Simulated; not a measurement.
SiO2: enthalpy against pressure

SiO2, Ima2, a = 9.882 Å, b = 8.567 Å, c = 5.122 Å. This isn't the usual stable structure of the compound. The program: PBEsol, PAW, 420 eV, Γ-centred 6×6×6 mesh on 12 atoms, Gaussian smearing 0.02 eV; no spin polarisation. Cell and atoms are relaxed at each pressure, and no other structure is tried, so the rows at high pressure may lie past a change of phase. y is the enthalpy over the state at zero pressure; there V0 = 18.066 Å³/atom. The pressures are the targets, met within 0.02 GPa.

```
P (GPa) y (eV/atom)
   -1.0      -0.1152
    0.0       0.0000
    1.0       0.1105
    4.0       0.4116
   12.0            ?
   25.0       1.8105
```

Q: Fit y = c1 P + c2 P² + c3 P³ to the other rows, say what c1 and c2 mean, and predict the missing value.

A: Least squares on the rows shown. y = 0.11273 P − 0.0026165 P² + 4.0159×10⁻⁵ P³. Since dH/dP = V, c1 is V0: 0.11273 eV/GPa × 160.2 = 18.059 Å³ against 18.066; c2 = −V0/(2B0) gives B0 = 22 GPa, where a Birch–Murnaghan fit to the volumes of the same runs (not shown) gives 24 GPa: a cubic over this range folds the higher terms into c2. Above P = −c2/(3 c3) = 22 GPa the cubic's slope, the volume, would rise with pressure, so the form fails there. At P = 12.0 the fit asked for gives 1.0454 eV/atom. The run gave 1.0235 eV/atom, so the fit is 0.0219 eV/atom too high, 1.1 % of the span of the series, against an rms of 0.0002 eV/atom on the fitted rows. With a term in P⁴ added, a fit to the same known rows (none to spare) predicts 0.9960 eV/atom, which misses by about as much or more on the other side: the known rows don't fix the higher terms.

The mesh isn't the same in all rows (6×6×6, 8×8×8).

Cost: 12 of the runs behind this (inputs of 12 atoms) took 27 s to 6.6 min of wall time each (median 1.7 min), on 2 threads of Arm Neoverse V2 or Intel Xeon Platinum 8259CL (Skylake/Cascade Lake). For example: PBEsol cell relaxation, 2.2 min. Launch command: `dft run input.yaml --threads 2 --pin off --max-ram 5120MiB --backend cpu --events-out ev --progress --plain --runs-dir out`. The hosts were shared, and the program was a development build.
